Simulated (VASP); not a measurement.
# H4NF (P6_3mc) in VASP: further runs, part 2 of 2

VASP 6.6.1. The steps go on from the part before.

## 3. Electric field gradients, r2SCAN

Contents of POSCAR:

```
H4NF
1.0
    4.4360000000      0.0000000000      0.0000000000
   -2.2180000000      3.8416886912      0.0000000000
    0.0000000000      0.0000000000      7.1580000000
H N F
8 2 2
Direct
    0.3333333333      0.6666666667      0.2273010890
    0.6666666667      0.3333333333      0.7273010890
    0.4623077931      0.5376922069      0.4230887835
    0.9246155861      0.4623077931      0.9230887835
    0.4623077931      0.9246155861      0.4230887835
    0.5376922069      0.4623077931      0.9230887835
    0.0753844139      0.5376922069      0.4230887835
    0.5376922069      0.0753844139      0.9230887835
    0.3333333333      0.6666666667      0.3743216254
    0.6666666667      0.3333333333      0.8743216254
    0.3333333333      0.6666666667     -0.0023890650
    0.6666666667      0.3333333333      0.4976109350
```

Contents of INCAR.step1:

```
SYSTEM = H4NF
ALGO = Normal
EDIFF = 1E-4
ENCUT = 520
GGA = PE
ISMEAR = -1
LASPH = .True.
LCHARG = .False.
LREAL = .False.
LWAVE = .True.
NBANDS = 28
NELM = 80
PREC = Accurate
SIGMA = 0.02
```

Contents of INCAR.step2:

```
SYSTEM = H4NF
ALGO = Normal
EDIFF = 1E-8
ENCUT = 520
ISIF = 2
ISMEAR = -1
ISTART = 1
LASPH = .True.
LCHARG = .False.
LEFG = .True.
LMIXTAU = .True.
LREAL = .False.
LWAVE = .False.
METAGGA = R2SCAN
NBANDS = 28
NELM = 80
PREC = Accurate
SIGMA = 0.02
```

Contents of KPOINTS:

```
k-points
0
Gamma
  5 5 3
  0 0 0
```

Potentials or basis: VASP PAW PBE potentials, release 64 (H, N, F).

The run is started by

```sh
> cat potpaw_PBE.64/H/POTCAR potpaw_PBE.64/N/POTCAR potpaw_PBE.64/F/POTCAR > POTCAR
> cp INCAR.step1 INCAR
> mpirun -np 1 vasp_std > vasp.out
> cp INCAR.step2 INCAR
> mpirun -np 1 vasp_std > vasp.out
```

OUTCAR:

```text
SYSTEM = H4NF
   EDIFF = 1E-8
   ENCUT = 520
   ISIF = 2
   ISMEAR = -1
   ISTART = 1
   LASPH = .True.
   LREAL = .False.
   METAGGA = R2SCAN
   NELM = 80
   PREC = Accurate

 ion  position               nearest neighbor table
   1  0.333  0.667  0.227-   9 1.05
   2  0.667  0.333  0.727-  10 1.05
   3  0.462  0.538  0.423-   9 1.05
   4  0.925  0.462  0.923-  10 1.05
   5  0.462  0.925  0.423-   9 1.05
   6  0.538  0.462  0.923-  10 1.05
   7  0.075  0.538  0.423-   9 1.05
   8  0.538  0.075  0.923-  10 1.05
   9  0.333  0.667  0.374-   7 1.05   5 1.05   3 1.05   1 1.05
  10  0.667  0.333  0.874-   4 1.05   8 1.05   6 1.05   2 1.05
  11  0.333  0.667  0.998-
  12  0.667  0.333  0.498-

  LATTYP: Found a hexagonal cell.
 ALAT       =     4.4360000000
 C/A-ratio  =     1.6136158702

  Lattice vectors:

 A1 = (   4.4360000000,   0.0000000000,   0.0000000000)
 A2 = (  -2.2180000000,   3.8416886912,   0.0000000000)
 A3 = (   0.0000000000,   0.0000000000,   7.1580000000)

Analysis of symmetry for initial positions (statically):
=====================================================================
 Subroutine PRICEL returns:
[... 543 lines left out ...]
   2     -11.053   -11.054    22.106    -0.001    -0.000     0.000
   3      11.284    -3.761    -7.523   -13.030     9.245    -5.337
   4      11.284    -3.761    -7.523    13.029     9.245     5.337
   5     -11.283    18.807    -7.523     0.000    -0.000    10.675
   6      11.284    -3.761    -7.523   -13.030    -9.245     5.337
   7      11.284    -3.761    -7.523    13.029    -9.245    -5.337
   8     -11.283    18.807    -7.523     0.000     0.000   -10.675
   9       0.273     0.275    -0.548     0.001     0.000    -0.000
  10       0.273     0.275    -0.548     0.001    -0.000     0.000
  11      -0.007     0.001     0.006     0.006    -0.000     0.000
  12      -0.007     0.001     0.006     0.006     0.000    -0.000
---------------------------------------------------------------------

 Electric field gradients after diagonalization (V/A^2)
 (convention: |V_zz| > |V_xx| > |V_yy|)
----------------------------------------------------------------------
 ion       V_xx      V_yy      V_zz     asymmetry (V_yy - V_xx)/ V_zz
----------------------------------------------------------------------
   1     -11.055   -11.052    22.106       0.000
   2     -11.055   -11.052    22.106       0.000
   3     -11.307   -11.284    22.591       0.001
   4     -11.307   -11.283    22.591       0.001
   5     -11.307   -11.283    22.591       0.001
   6     -11.307   -11.284    22.591       0.001
   7     -11.307   -11.283    22.591       0.001
   8     -11.307   -11.283    22.591       0.001
   9       0.276     0.273    -0.548       0.006
  10       0.276     0.273    -0.548       0.006
  11       0.006     0.004    -0.010       0.151
  12       0.006     0.004    -0.010       0.151
----------------------------------------------------------------------

           NMR quadrupolar parameters

 Cq : quadrupolar parameter    Cq=e*Q*V_zz/h
 eta: asymmetry parameters     (V_yy - V_xx)/ V_zz
 Q  : nuclear electric quadrupole moment in mb (millibarn)
----------------------------------------------------------------------
 ion       Cq(MHz)       eta       Q (mb)
----------------------------------------------------------------------
   1       0.053       0.000       1.000
   2       0.053       0.000       1.000
   3       0.055       0.001       1.000
   4       0.055       0.001       1.000
   5       0.055       0.001       1.000
   6       0.055       0.001       1.000
   7       0.055       0.001       1.000
   8       0.055       0.001       1.000
   9      -0.001       0.006       1.000
  10      -0.001       0.006       1.000
  11      -0.000       0.151       1.000
  12      -0.000       0.151       1.000
----------------------------------------------------------------------
```

OUTCAR.step1:

```text
SYSTEM = H4NF
   EDIFF = 1E-4
   ENCUT = 520
   GGA = PE
   ISMEAR = -1
   LASPH = .True.
   LREAL = .False.
   NELM = 80
[... 555 lines left out ...]
      2.21800      1.28056      6.25839         0.000000      0.000000      0.002647
     -0.00000      2.56113      7.14090         0.000000      0.000000     -0.014330
      2.21800      1.28056      3.56190         0.000000      0.000000     -0.014330
 -----------------------------------------------------------------------------------
    total drift:                                0.000000      0.000000      0.000815

  FREE ENERGIE OF THE ION-ELECTRON SYSTEM (eV)
  ---------------------------------------------------
  free  energy   TOTEN  =       -58.6225616424 eV

  energy  without entropy=      -58.6225616424  energy(sigma->0) =      -58.62256164
```

OSZICAR.step1:

```text
N       E                     dE             d eps       ncg     rms          rms(c)
DAV:   1     0.174827590394E+03    0.17483E+03   -0.15234E+04   560   0.998E+02
DAV:   2    -0.474736755318E+02   -0.22230E+03   -0.21041E+03   732   0.242E+02
DAV:   3    -0.635398912517E+02   -0.16066E+02   -0.15978E+02   752   0.677E+01
DAV:   4    -0.637163044334E+02   -0.17641E+00   -0.17619E+00   728   0.856E+00
DAV:   5    -0.637182115687E+02   -0.19071E-02   -0.19069E-02   692   0.840E-01    0.133E+01
DAV:   6    -0.589832771410E+02    0.47349E+01   -0.10140E+01   752   0.193E+01    0.571E+00
DAV:   7    -0.587348301203E+02    0.24845E+00   -0.12561E+00   748   0.564E+00    0.382E+00
DAV:   8    -0.586286428587E+02    0.10619E+00   -0.89956E-02   732   0.206E+00    0.952E-01
DAV:   9    -0.586202856039E+02    0.83573E-02   -0.20893E-02   772   0.996E-01    0.307E-01
DAV:  10    -0.586221257023E+02   -0.18401E-02   -0.64211E-03   620   0.443E-01    0.121E-01
DAV:  11    -0.586226338791E+02   -0.50818E-03   -0.13260E-03   652   0.307E-01    0.658E-02
DAV:  12    -0.586225616424E+02    0.72237E-04   -0.15861E-04   680   0.112E-01
   1 F= -.58622562E+02 E0= -.58622562E+02  d E =-.524852E-11
```

It took 6.3 min on 1 thread of AMD EPYC 7R43 (Zen 3), shared host; peak memory 0.23 GiB.

Results:

| Property | Result |
| --- | --- |
| Free energy | -63.4039 eV |
| Pressure | -1.5 GPa |
| Largest force | 0.316 eV/Å |
| Band gap on the k mesh | 6.58 eV, indirect (least direct gap 6.83 eV) |

Forces on the atoms (eV/Å):
```
H    0.000  0.000  0.316
H    0.000  0.000  0.316
H   -0.241  0.139 -0.101
H   -0.241 -0.139 -0.101
H    0.000 -0.278 -0.101
H    0.241 -0.139 -0.101
H    0.241  0.139 -0.101
H    0.000  0.278 -0.101
N    0.000  0.000  0.003
N    0.000  0.000  0.003
F    0.000  0.000 -0.015
F    0.000  0.000 -0.015
```

Electric field gradients, principal values (V/Å²):
```
atom      Vxx      Vyy     Vzz
 1 H  -11.052  -11.055  22.106
 2 H  -11.052  -11.055  22.106
 3 H  -11.284  -11.307  22.591
 4 H  -11.283  -11.307  22.591
 5 H  -11.283  -11.307  22.591
 6 H  -11.284  -11.307  22.591
 7 H  -11.283  -11.307  22.591
 8 H  -11.283  -11.307  22.591
 9 N    0.273    0.276  -0.548
10 N    0.273    0.276  -0.548
11 F    0.004    0.006  -0.010
12 F    0.004    0.006  -0.010
```

Caveat: the PAW data sets were made with another functional, which shifts forces and pressure a little; an odd mesh through Γ misses points on the zone boundary, where band edges often lie.

## 4. Electric field gradients, r2SCAN

Contents of POSCAR:

```
H4NF
1.0
    4.4360000000      0.0000000000      0.0000000000
   -2.2180000000      3.8416886912      0.0000000000
    0.0000000000      0.0000000000      7.1580000000
H N F
8 2 2
Direct
    0.3333333333      0.6666666667      0.2273010876
    0.6666666667      0.3333333333      0.7273010876
    0.4623077930      0.5376922070      0.4230887837
    0.9246155861      0.4623077930      0.9230887837
    0.4623077930      0.9246155861      0.4230887837
    0.5376922070      0.4623077930      0.9230887837
    0.0753844139      0.5376922070      0.4230887837
    0.5376922070      0.0753844139      0.9230887837
    0.3333333333      0.6666666667      0.3743216251
    0.6666666667      0.3333333333      0.8743216251
    0.3333333333      0.6666666667     -0.0023890638
    0.6666666667      0.3333333333      0.4976109362
```

Contents of INCAR.step1:

```
ALGO     = Normal         # electronic algorithm
EDIFF    = 1E-4           # SCF threshold, eV
ENCUT    = 520            # plane-wave cutoff, eV
GGA      = PE             # functional
ISMEAR   = -1             # smearing method
LASPH    = True           # aspherical terms in the spheres
LCHARG   = False          # write CHGCAR
LREAL    = False          # projectors in reciprocal space
LWAVE    = True           # write WAVECAR
NBANDS   = 28             # bands
NELM     = 60             # most SCF steps
PREC     = Accurate       # precision mode
SIGMA    = 0.02           # smearing width, eV
```

Contents of INCAR.step2:

```
ALGO     = Normal         # electronic algorithm
EDIFF    = 1E-8           # SCF threshold, eV
ENCUT    = 520            # plane-wave cutoff, eV
ISIF     = 2              # what is computed and relaxed
ISMEAR   = -1             # smearing method
ISTART   = 1            
LASPH    = True           # aspherical terms in the spheres
LCHARG   = False          # write CHGCAR
LEFG     = True         
LMIXTAU  = True         
LREAL    = False          # projectors in reciprocal space
LWAVE    = False          # write WAVECAR
METAGGA  = R2SCAN         # meta-GGA
NBANDS   = 28             # bands
NELM     = 60             # most SCF steps
PREC     = Accurate       # precision mode
SIGMA    = 0.02           # smearing width, eV
```

Contents of KPOINTS:

```
k-points
0
Gamma
  5 5 3
```

Potentials or basis: VASP PAW PBE potentials, release 64 (H, N, F).

The run is started by

```sh
> cat potpaw_PBE.64/H/POTCAR potpaw_PBE.64/N/POTCAR potpaw_PBE.64/F/POTCAR > POTCAR
> cp INCAR.step1 INCAR
> mpirun -np 1 vasp_std > vasp.out
> cp INCAR.step2 INCAR
> mpirun -np 1 vasp_std > vasp.out
```

OUTCAR:

```text
EDIFF = 1E-8
   ENCUT = 520
   ISIF = 2
   ISMEAR = -1
   ISTART = 1
   LASPH = True
   LREAL = False
   METAGGA = R2SCAN
   NELM = 60
   PREC = Accurate

 ion  position               nearest neighbor table
   1  0.333  0.667  0.227-   9 1.05
   2  0.667  0.333  0.727-  10 1.05
   3  0.462  0.538  0.423-   9 1.05
   4  0.925  0.462  0.923-  10 1.05
   5  0.462  0.925  0.423-   9 1.05
   6  0.538  0.462  0.923-  10 1.05
   7  0.075  0.538  0.423-   9 1.05
   8  0.538  0.075  0.923-  10 1.05
   9  0.333  0.667  0.374-   7 1.05   3 1.05   5 1.05   1 1.05
  10  0.667  0.333  0.874-   4 1.05   6 1.05   8 1.05   2 1.05
  11  0.333  0.667  0.998-
  12  0.667  0.333  0.498-

  LATTYP: Found a hexagonal cell.
 ALAT       =     4.4360000000
 C/A-ratio  =     1.6136158702

[... 568 lines left out ...]
 ion       V_xx      V_yy      V_zz     asymmetry (V_yy - V_xx)/ V_zz
----------------------------------------------------------------------
   1     -11.055   -11.052    22.106       0.000
   2     -11.055   -11.052    22.106       0.000
   3     -11.307   -11.284    22.591       0.001
   4     -11.307   -11.283    22.591       0.001
   5     -11.307   -11.283    22.591       0.001
   6     -11.307   -11.284    22.591       0.001
   7     -11.307   -11.283    22.591       0.001
   8     -11.307   -11.283    22.591       0.001
   9       0.276     0.273    -0.548       0.006
  10       0.276     0.273    -0.548       0.006
  11       0.006     0.004    -0.010       0.152
  12       0.006     0.004    -0.010       0.152
----------------------------------------------------------------------

           NMR quadrupolar parameters

 Cq : quadrupolar parameter    Cq=e*Q*V_zz/h
 eta: asymmetry parameters     (V_yy - V_xx)/ V_zz
 Q  : nuclear electric quadrupole moment in mb (millibarn)
----------------------------------------------------------------------
 ion       Cq(MHz)       eta       Q (mb)
----------------------------------------------------------------------
   1       0.053       0.000       1.000
   2       0.053       0.000       1.000
   3       0.055       0.001       1.000
   4       0.055       0.001       1.000
   5       0.055       0.001       1.000
   6       0.055       0.001       1.000
   7       0.055       0.001       1.000
   8       0.055       0.001       1.000
   9      -0.001       0.006       1.000
  10      -0.001       0.006       1.000
  11      -0.000       0.152       1.000
  12      -0.000       0.152       1.000
----------------------------------------------------------------------
```

Run time: 2.3 min. Hardware: 1 thread of AMD EPYC 9R45 (Zen 5), shared host; peak memory 0.24 GiB.

What came out:

- Free energy: -63.4039 eV
- Pressure: -1.5 GPa
- Largest force: 0.316 eV/Å
- Band gap on the k mesh: 6.58 eV, indirect (least direct gap 6.83 eV)

Forces on the atoms (eV/Å):
```
H    0.000  0.000  0.316
H    0.000  0.000  0.316
H   -0.241  0.139 -0.101
H   -0.241 -0.139 -0.101
H    0.000 -0.278 -0.101
H    0.241 -0.139 -0.101
H    0.241  0.139 -0.101
H    0.000  0.278 -0.101
N    0.000  0.000  0.003
N    0.000  0.000  0.003
F    0.000  0.000 -0.015
F    0.000  0.000 -0.015
```

Electric field gradients, principal values (V/Å²):
| atom | Vxx | Vyy | Vzz |
| --- | --- | --- | --- |
| 1 H | -11.052 | -11.055 | 22.106 |
| 2 H | -11.052 | -11.055 | 22.106 |
| 3 H | -11.284 | -11.307 | 22.591 |
| 4 H | -11.283 | -11.307 | 22.591 |
| 5 H | -11.283 | -11.307 | 22.591 |
| 6 H | -11.284 | -11.307 | 22.591 |
| 7 H | -11.283 | -11.307 | 22.591 |
| 8 H | -11.283 | -11.307 | 22.591 |
| 9 N | 0.273 | 0.276 | -0.548 |
| 10 N | 0.273 | 0.276 | -0.548 |
| 11 F | 0.004 | 0.006 | -0.010 |
| 12 F | 0.004 | 0.006 | -0.010 |

Caveat: the PAW data sets were made with another functional, which shifts forces and pressure a little; an odd mesh through Γ misses points on the zone boundary, where band edges often lie.
